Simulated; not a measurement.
# Ta2CN: properties at the relaxed cell, part 2 of 2

Aim: for Ta2CN, fit an equation of state.

DFT PBE, scalar-relativistic, plane waves, PAW. The steps go on from the part before.

### Step 7. The cell scaled to 0.91 of its volume

Contents of input.yaml:

```yaml
crystal:
  lattice:
    - [3.0443235153, 0.0, 0.0]
    - [0.0, 3.0443235153, 0.0]
    - [0.0, 0.0, 4.3150094131]
  atoms:
    - { symbol: Ta, position: [0.0, 0.0, 0.0] }
    - { symbol: Ta, position: [0.5, 0.5, 0.5] }
    - { symbol: C, position: [0.0, 0.0, 0.5] }
    - { symbol: "N", position: [0.5, 0.5, 0.0] }
basis:
  ecutwfc: 420
kpoints:
  mp_grid: { grid: [14, 14, 10] }
hamiltonian:
  xc: pbe
scf:
  occupations: { method: gaussian, width: 0.1 }
output:
  forces: true
  stress: true
  eigenvalues: true
relax:
  adjacent_minimum: "off"
  f_tol: 0.01
  max_steps: 30
  cell: { stress_tol: 0.1, fix: [volume] }
```

The run is started by

```sh
$ dft run input.yaml --threads 1 --pin off --max-ram 2560MiB --backend cpu --events-out ev --progress --plain --runs-dir out
```

What it wrote, shortened:

```text
Warning: RAYON_NUM_THREADS=1 ignored (pool sized by the plan → 1); use --threads N
[...]
Pseudopotentials: kind: paw
Pseudopotential: Ta, paw, valence charge 13, recommended cutoff 420 eV (normal), Ta.paw
Pseudopotential: C, paw, valence charge 4, recommended cutoff 420 eV (normal), C.paw
Pseudopotential: N, paw, valence charge 5, recommended cutoff 420 eV (normal), N.paw
Functional definition: PBE
[...]
Crystal: 4 atoms, lattice volume = 39.991 Å³
Basis set: ecut = 420 eV, 775 PW (Γ), exchange–correlation on 48×48×60 points (8 copies of the dense FFT grid, shifted against one another)
Bands: 22, of which v1, the nominal top of the filled ones, is band 18 counted from 1 (17 counted from 0)
Symmetry: 16 space group operations
Space group: P4/mmm (ITA 123), of the structure as read, at distance tolerance 3.4e-5 Å
k-points: 216 of 1960
[...]
  atom   2  Ta     0.00000000     0.00000000     0.00000000
  atom   3  C     -0.00000000    -0.00000000     0.00000000
  atom   4  N      0.00000000    -0.00000000     0.00000000
[...]
--- Stress (GPa, compression-positive) ---
       37.797758       0.000000       0.000000
        0.000000      37.797758       0.000000
        0.000000       0.000000      37.650731
  P = ⅓ Tr σ = 37.7487 GPa (377.487 kbar)
--- Band table (eV; the first three rows and the last of 216) ---
[... band rows left out ...]
[...]
--- Relaxed structure (1 steps of the walk, 1 accepted, 1 SCFs on fresh bases) ---
  F+E_penalty+E_count = -20501.95229320 eV   max|allowed force component| = 1.750e-29 eV/Å   (the final SCF, on the basis selected at the relaxed cell)
  cell:  # Å, volume = 39.9911 Å³
    - [3.0443235153, 0.0, 0.0]
    - [0.0, 3.0443235153, 0.0]
    - [0.0, 0.0, 4.3150094131]
  atoms:
    - { symbol: Ta, position: [0.0, 0.0, 0.0] }
    - { symbol: Ta, position: [0.5, 0.5, 0.4999999999999999] }
    - { symbol: C, position: [0.0, 0.0, 0.4999999999999999] }
    - { symbol: N, position: [0.5, 0.5, 0.0] }
```

It took 21 s on 1 thread of Intel Xeon Platinum 8259CL at 2.50GHz (Skylake/Cascade Lake), shared host; peak memory 0.56 GiB.

Relaxation path:

```
step  E - E(step 1) (eV/cell)  largest force component (eV/Å)  pressure (GPa)  volume (Å³)
   1                   0.0000                          0.0000           37.75        39.99
   2                   0.0000                          0.0000           37.75        39.99
```

Step 1 is the start. Step 2 repeats the geometry before it on a plane-wave basis chosen anew for that cell, so its energy need not be comparable with the rows above.

|  | before | after | change |
| --- | --- | --- | --- |
| a (Å) | 3.044 | 3.044 | 0.0 % |
| b (Å) | 3.044 | 3.044 | 0.0 % |
| c (Å) | 4.315 | 4.315 | 0.0 % |
| volume (Å³/atom) | 10.00 | 10.00 | 0.0 % |
| shortest distance (Å) | 2.153 | 2.153 | 0.0 % |
| space group (0.01 Å) | P4/mmm | P4/mmm | same |

The run keeps the 16 symmetry operations of the start, so it could not have lowered the symmetry.

### Step 8. A run with other settings

input.yaml: that of step 7 with these lines changed.

```diff
@@ -10,2 +10,3 @@
     - { symbol: "N", position: [0.5, 0.5, 0.0] }
+  symmetry: { detect: false }
 basis:
@@ -17,11 +18,6 @@
 scf:
-  occupations: { method: gaussian, width: 0.1 }
+  occupations: { method: tetrahedron_uncorrected }
 output:
   forces: true
+  eigenvalues: true
   stress: true
-  eigenvalues: true
-relax:
-  adjacent_minimum: "off"
-  f_tol: 0.01
-  max_steps: 30
-  cell: { stress_tol: 0.1, fix: [volume] }
```

The run is started by

```sh
$ dft run input.yaml --threads 1 --pin off --max-ram 2560MiB --backend cpu --events-out ev --progress --plain --runs-dir out
```

What it wrote:

```text
Warning: RAYON_NUM_THREADS=1 ignored (pool sized by the plan → 1); use --threads N
Engine: dft, x86_64-unknown-linux-gnu
[... 5 set-up lines as earlier in the session ...]
  parameter kappa = 0.804
  parameter beta = 0.06672455060314922
  exchange = pbe_x(kappa = kappa, mu = beta*pi^2/3)
  correlation = pbe_c(beta = beta)
Crystal: 4 atoms, lattice volume = 39.991 Å³
Basis set: ecut = 420 eV, 775 PW (Γ), exchange–correlation on 48×48×60 points (8 copies of the dense FFT grid, shifted against one another)
Bands: 22, of which v1, the nominal top of the filled ones, is band 18 counted from 1 (17 counted from 0)
Symmetry: 1 space group operations
k-points: 984 of 1960 (time reversal used)
Non-local potential: Ta, projectors of the file, l = 0: 3, l = 1: 2, l = 2: 2, l = 3: 1
Non-local potential: C, projectors of the file, l = 0: 2, l = 1: 2, l = 2: 1
Non-local potential: N, projectors of the file, l = 0: 2, l = 1: 2, l = 2: 1
PAW form: soft (Blöchl's): semilocal exchange-correlation on the pseudo side does not see the compensation charge
PAW one-centre angular grid: Ta, 590 points (default); XC on 64 Gauss nodes
PAW one-centre angular grid: C, 110 points (default); XC on 64 Gauss nodes
PAW one-centre angular grid: N, 110 points (default); XC on 64 Gauss nodes
Initial density: superposition of atomic densities (neutral atoms: chi_scale 0, normalization atom), corrected by the library's trained network
Initial wavefunctions: pseudopotential atomic-orbital guess
Functional: x = pbe(κ = 0.804, μ = 0.2195149727645171), c = pbe(β = 0.06672455060314922)
SCF iter   1: F=—  HF=-20501.849330 eV  |F-HF|=—  |Δ(HF+E_count)|=         —  Δρ=3.96e-3  dr2=6.84e-3  ethr=1.77e-3  ⟨swp⟩=6.0  Hψ=99412  notcnv=0
preconditioner: auto → Kerker (q_TF=auto, 2.668 Å⁻¹)  [metal: no gap  n_scr=14 (ndim 8)  ℏωp=25.6 eV  f_vac=0.000]
SCF iter   2: F=—  HF=-20501.847829 eV  |F-HF|=—  |Δ(HF+E_count)|=   1.50e-3  Δρ=1.46e-3  dr2=4.99e-4  ethr=1.95e-5  ⟨swp⟩=2.4  Hψ=40105  notcnv=0  defer=72
SCF iter   3: F=—  HF=-20501.847969 eV  |F-HF|=—  |Δ(HF+E_count)|=   1.40e-4  Δρ=6.57e-4  dr2=7.61e-5  ethr=1.43e-6  ⟨swp⟩=2.4  Hψ=32266  notcnv=0  defer=84
SCF iter   4: F=—  HF=-20501.848182 eV  |F-HF|=—  |Δ(HF+E_count)|=   2.13e-4  Δρ=1.28e-4  dr2=4.37e-6  ethr=2.18e-7  ⟨swp⟩=2.1  Hψ=34533  notcnv=0  defer=84
SCF iter   5: F=—  HF=-20501.848182 eV  |F-HF|=—  |Δ(HF+E_count)|=   2.02e-7  Δρ=2.95e-5  dr2=3.81e-7  ethr=1.25e-8  ⟨swp⟩=2.1  Hψ=33708  notcnv=0  defer=86
```

It took 61 s on 1 thread of Intel Xeon Platinum 8259CL at 2.50GHz (Skylake/Cascade Lake), shared host.

### Step 9. What went wrong

The job was cancelled at its limit on wall time. It gives no final result.

The size of the job: 4 atoms, 22 bands, 5 SCF cycles over all loops.

What to do: restart with a longer limit.

### Step 10. Point at V/V0 = 1.10

input.yaml: that of step 7 with these lines changed.

```diff
@@ -2,5 +2,5 @@
   lattice:
-    - [3.0443235153, 0.0, 0.0]
-    - [0.0, 3.0443235153, 0.0]
-    - [0.0, 0.0, 4.3150094131]
+    - [3.2425900612, 0.0, 0.0]
+    - [0.0, 3.2425900612, 0.0]
+    - [0.0, 0.0, 4.5975932921]
   atoms:
@@ -22,2 +22,6 @@
   eigenvalues: true
+  write_density: true
+  write_potential: true
+  elf: true
+  volumetric_format: npy
 relax:
```

The run is started by

```sh
$ dft run input.yaml --threads 1 --pin off --max-ram 2560MiB --backend cpu --events-out ev --progress --plain --runs-dir out
```

What it wrote, shortened:

```text
[...]
relax step   2: F+E_penalty+E_count = -20502.00200834 eV  Δ(F+E_penalty+E_count) = -4.371e-8 eV  max|allowed force component| = 1.435e-29 eV/Å  Δτ_max = 0.0000 Å  P = -25.360 GPa  Ω = 48.341 Å³  fix = [volume]  reactions: volume -25.360 GPa  stress off target by 7.49e-2 GPa on what of the [...]
SCF converged after 5 iterations
Free energy (F): -20502.002008 eV
[...]
E sigma→0 (E₀):  -20501.996974 eV
Entropy (-TS):   -0.010069 eV (-2.517 meV/atom)
Fermi energy:    18.514075 eV
[...]
--- Forces (eV/Å), atoms counted from 1 ---
  atom   1  Ta    -0.00000000    -0.00000000     0.00000000
  atom   2  Ta     0.00000000     0.00000000     0.00000000
  atom   3  C     -0.00000000     0.00000000     0.00000000
  atom   4  N      0.00000000     0.00000000     0.00000000
[...]
--- Stress (GPa, compression-positive) ---
      -25.397373       0.000000       0.000000
        0.000000     -25.397373       0.000000
        0.000000       0.000000     -25.284990
  P = ⅓ Tr σ = -25.3599 GPa (-253.599 kbar)
--- Band table (eV; the first three rows and the last of 216) ---
  k-point 0: bands = ["-50.9395", "-50.7373", "-17.5824", "-17.3767", "-17.3767", "-17.1314", "-17.0512", "-17.0512", "1.3242", "5.2746", "12.8646", "14.1539", "14.7072", "14.7072", "16.6896", "17.0051", "17.0271", "17.0271", "17.3601", "17.3601", "18.7826", "18.8116"]
[...]
--- Relaxed structure (1 steps of the walk, 1 accepted, 1 SCFs on fresh bases) ---
  F+E_penalty+E_count = -20502.00200834 eV   max|allowed force component| = 1.435e-29 eV/Å   (the final SCF, on the basis selected at the relaxed cell)
  cell:  # Å, volume = 48.3409 Å³
    - [3.2425900612, 0.0, 0.0]
    - [0.0, 3.2425900612, 0.0]
    - [0.0, 0.0, 4.5975932921]
  atoms:
    - { symbol: Ta, position: [0.0, 0.0, 0.0] }
    - { symbol: Ta, position: [0.5, 0.5, 0.5] }
    - { symbol: C, position: [0.0, 0.0, 0.5] }
    - { symbol: N, position: [0.5, 0.5, 0.0] }
```

It took 25 s on 1 thread of Intel Xeon Platinum 8259CL at 2.50GHz (Skylake/Cascade Lake), shared host; peak memory 0.59 GiB.

Density in a lattice plane of the grid's cell (edges 3.24 and 4.60 Å, at 0.000 of the third edge), which holds Ta and C.

Ten even steps from ' ' (0.13 e/Å³) to '@' (4.44 e/Å³):
```
%%@@@@**::              ::**@@@@
@@@@##==..              ..==##@@
++++--..                  ..--++
::....                      ....
                                
....                          ..
......                      ....
--::::..                  ..::::
----::::..              ..::::--
------::..              ..::----
----::::..              ..::::--
--::::..                  ..::::
......                      ....
....                          ..
                                
::....                      ....
++++--..                  ..--++
@@@@##==..              ..==##@@
%%@@@@**::              ::**@@@@
**%%@@##--..          ..--##@@%%
```
Columns run along the first of these edges and rows up along the second, over one cell in 16 and 20 even steps from the bottom left corner. Atoms in the plane (fractional): Ta at (0.00, 0.00), C at (0.00, 0.50).

ELF in the same plane.

Ten even steps from '0' (0.00) to '9' (0.77):
```
2489732222237984
7898521222125898
8775311222113577
4332222222222233
3333332222233333
7777653323356777
9999864333468999
7899975333579998
2479985434589974
0169986434689961
2479985434589974
7899975333579998
9999864333468999
7777653323356777
3333332222233333
4332222222222233
8775311222113577
7898521222125898
2489732222237984
0179732222237971
```
Columns run along the first of these edges and rows up along the second, over one cell in 16 and 20 even steps from the bottom left corner. Atoms in the plane (fractional): Ta at (0.00, 0.00), C at (0.00, 0.50).

Both are smooth fields of the valence electrons: close to the nuclei they are not physical.

Maxima of ELF outside the ion cores: 0.82 in the shell around N, 0.7 Å from N; 0.78 in the shell around C, 0.7 Å from C.

### Step 11. Changing settings: basis.precision f64, mp_grid.grid [5, 5, 3], occupations.method cold, occupations.width 0.15, eigensolver.kind davidson

input.yaml: that of step 10 with these lines changed.

```diff
@@ -12,4 +12,5 @@
   ecutwfc: 420
+  precision: f64
 kpoints:
-  mp_grid: { grid: [14, 14, 10] }
+  mp_grid: { grid: [5, 5, 3] }
 hamiltonian:
@@ -17,11 +18,8 @@
 scf:
-  occupations: { method: gaussian, width: 0.1 }
+  occupations: { method: cold, width: 0.15 }
+  eigensolver: { kind: davidson }
 output:
   forces: true
+  eigenvalues: true
   stress: true
-  eigenvalues: true
-  write_density: true
-  write_potential: true
-  elf: true
-  volumetric_format: npy
 relax:
```

The run is started by

```sh
$ dft run input.yaml --threads 1 --pin off --max-ram 2560MiB --backend cpu --events-out ev --progress --plain --runs-dir out
```

What it wrote, shortened:

```text
Warning: RAYON_NUM_THREADS=1 ignored (pool sized by the plan → 1); use --threads N
[...]
[... 5 set-up lines as earlier in the session ...]
[...]
Crystal: 4 atoms, lattice volume = 48.341 Å³
Basis set: ecut = 420 eV, 927 PW (Γ), exchange–correlation on 48×48×64 points (8 copies of the dense FFT grid, shifted against one another)
Bands: 22, of which v1, the nominal top of the filled ones, is band 18 counted from 1 (17 counted from 0)
[... 2 set-up lines as earlier in the session ...]
k-points: 12 of 75
[...]
  atom   4  N     -0.00000000    -0.00000000    -0.00000000
[...]
--- Stress (GPa, compression-positive) ---
      -25.391696      -0.000000       0.000000
       -0.000000     -25.391696       0.000000
        0.000000       0.000000     -25.350985
  P = ⅓ Tr σ = -25.3781 GPa (-253.781 kbar)
--- Band table (eV; the first three rows and the last of 12) ---
[... band rows left out ...]
[...]
--- Relaxed structure (3 steps of the walk, 3 accepted, 1 SCFs on fresh bases) ---
  F+E_penalty+E_count = -20501.93730348 eV   max|allowed force component| = 5.976e-29 eV/Å   (the final SCF, on the basis selected at the relaxed cell)
  cell:  # Å, volume = 48.3409 Å³
    - [3.229462496767327, 8.571647882522452e-35, 0.0]
    - [8.571647882522452e-35, 3.229462496767327, 0.0]
    - [0.0, 0.0, 4.63504712369679]
  atoms:
    - { symbol: Ta, position: [3.798229055061916e-48, -6.960328351670483e-37, 0.0] }
    - { symbol: Ta, position: [0.49999999999999994, 0.49999999999999994, 0.5] }
    - { symbol: C, position: [-3.798229055061916e-48, 2.3201094505540144e-37, 0.5] }
    - { symbol: N, position: [0.49999999999999994, 0.49999999999999994, 0.0] }
```

Run time: 5 s. Hardware: 1 thread of Intel Xeon Platinum 8259CL at 2.50GHz (Skylake/Cascade Lake), shared host; peak memory 0.41 GiB.

```
    run     ending         energy change  pressure (GPa)  gap (eV)  force (eV/Å)  cycles  time
step 10  converged                     0           -25.4      0.00          0.00       -  25 s
variant  converged  +15.3 meV/atom (σ→0)           -25.4      0.00          0.00      23   5 s
```

Changing the arithmetic precision, k-point mesh, smearing and solver moves the energy by +15.3 meV/atom (σ→0 values). More than one kind of setting changed, and this run alone doesn't tell their shares apart. The variant is not converged in its settings.

### Step 12. Point at V/V0 = 0.88

input.yaml: that of step 10 with these lines changed.

```diff
@@ -2,5 +2,5 @@
   lattice:
-    - [3.2425900612, 0.0, 0.0]
-    - [0.0, 3.2425900612, 0.0]
-    - [0.0, 0.0, 4.5975932921]
+    - [3.0104948984, 0.0, 0.0]
+    - [0.0, 3.0104948984, 0.0]
+    - [0.0, 0.0, 4.2670608953]
   atoms:
@@ -22,6 +22,2 @@
   eigenvalues: true
-  write_density: true
-  write_potential: true
-  elf: true
-  volumetric_format: npy
 relax:
```

The run is started by

```sh
$ dft run input.yaml --threads 1 --pin off --max-ram 2560MiB --backend cpu --events-out ev --progress --plain --runs-dir out
```

What it wrote, shortened:

```text
[...]
relax step   3: F+E_penalty+E_count = -20501.57264821 eV  Δ(F+E_penalty+E_count) = -5.886e-6 eV  max|allowed force component| = 2.564e-29 eV/Å  Δτ_max = 0.0000 Å  P = +54.973 GPa  Ω = 38.673 Å³  fix = [volume]  reactions: volume +54.973 GPa  stress off target by 1.50e-2 GPa on what of the [...]
SCF converged after 4 iterations
Free energy (F): -20501.572648 eV
[...]
E sigma→0 (E₀):  -20501.569003 eV
Entropy (-TS):   -0.007290 eV (-1.823 meV/atom)
Fermi energy:    23.563757 eV
[...]
--- Forces (eV/Å), atoms counted from 1 ---
  atom   1  Ta    -0.00000000     0.00000000     0.00000000
  atom   2  Ta    -0.00000000    -0.00000000     0.00000000
  atom   3  C      0.00000000     0.00000000     0.00000000
  atom   4  N     -0.00000000     0.00000000     0.00000000
[...]
--- Stress (GPa, compression-positive) ---
       54.965747       0.000000       0.000000
        0.000000      54.965747       0.000000
        0.000000       0.000000      54.988306
  P = ⅓ Tr σ = 54.9733 GPa (549.733 kbar)
--- Band table (eV; the first three rows and the last of 216) ---
[... band rows left out ...]
[...]
--- Relaxed structure (2 steps of the walk, 2 accepted, 1 SCFs on fresh bases) ---
  F+E_penalty+E_count = -20501.57264821 eV   max|allowed force component| = 2.564e-29 eV/Å   (the final SCF, on the basis selected at the relaxed cell)
  cell:  # Å, volume = 38.6727 Å³
    - [3.010730791529797, 5.35788669993434e-36, 0.0]
    - [5.35788669993434e-36, 3.010730791529797, 0.0]
    - [0.0, 0.0, 4.266392266328145]
  atoms:
    - { symbol: Ta, position: [9.818186930595453e-91, 3.90465485075903e-39, 0.0] }
    - { symbol: Ta, position: [0.49999999999999994, 0.49999999999999994, 0.4999999999999999] }
    - { symbol: C, position: [-9.818186930595453e-91, -3.90465485075903e-39, 0.4999999999999999] }
    - { symbol: N, position: [0.49999999999999994, 0.49999999999999994, 0.0] }
```

It took 29 s on 1 thread of Intel Xeon Platinum 8259CL at 2.50GHz (Skylake/Cascade Lake), shared host; peak memory 0.56 GiB.

### Step 13. Equation of state

```
volume (Å³/atom)  energy above the lowest point (meV/atom)  pressure (GPa)  gap on the mesh (eV)
           9.668                                     201.8           54.97                  0.00
           9.998                                     107.0           37.75                  0.00
          10.327                                      44.9           23.10                  0.00
          10.657                                      10.6           10.62                  0.00
          10.987                                       0.0           -0.02                  0.00
          11.316                                       9.7           -9.08                  0.00
          11.646                                      36.5          -16.81                  0.00
          12.085                                      94.9          -25.36                  0.00
```

### Step 14. What came out

This closing draws on all 2 parts.

| quantity | value |
| --- | --- |
| equilibrium volume of the fit | 10.99 Å³/atom |
| bulk modulus | 327 GPa |
| its pressure derivative | 4.3 |
| step 3, run with ecutwfc 40.4 Ry (against step 2) | -2.2 meV/atom |
| step 8, run with symmetry.detect false, occupations.method tetrahedron_uncorrected, width left out (against step 7) | out of time, 5 SCF cycles |
| step 11, run with basis.precision f64, mp_grid.grid [5, 5, 3], occupations.method cold, occupations.width 0.15, eigensolver.kind davidson (against step 10) | +15.3 meV/atom |

What this shows: The fit puts the minimum at 10.99 Å³/atom with B = 327 GPa and B' = 4.3. The runs treat Ta without spin-orbit coupling. Spin polarisation is off in the runs that give these values; a magnetic solution could lie lower.
